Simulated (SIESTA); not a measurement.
Crystal: MnRh.

```xyz
2
Lattice="3.0440 0.0000 0.0000 0.0000 3.0440 0.0000 0.0000 0.0000 3.0440" Properties=species:S:1:pos:R:3 pbc="T T T"
Rh    1.5220    1.5220    1.5220
Mn    0.0000    0.0000    0.0000
```

Program: SIESTA 5.4.2. Alike in all runs: task band structure; level PBEsol; spin collinear, ferromagnetic start; cell as given; k mesh 9 × 9 × 9; smearing fermi-dirac 0.05 eV; grid cutoff 800 Ry; energy shift 0.003 Ry. Hardware: 1 thread of Arm Neoverse V2, on a shared host.

Order these runs on this cell by their wall time, lowest first.
A. potentials or basis PseudoDojo 0.4 standard (PBEsol files), SZP (energy shift 0.003 Ry)
B. potentials or basis PseudoDojo 0.4 standard (PBEsol files), TZDP (energy shift 0.003 Ry; two zetas on semicore shells)
C. potentials or basis PseudoDojo 0.4 standard (PBEsol files), SZ (energy shift 0.003 Ry)

C (25 s), A (73 s), B (220 s).

Caveats: the basis has no polarisation orbitals (some runs).
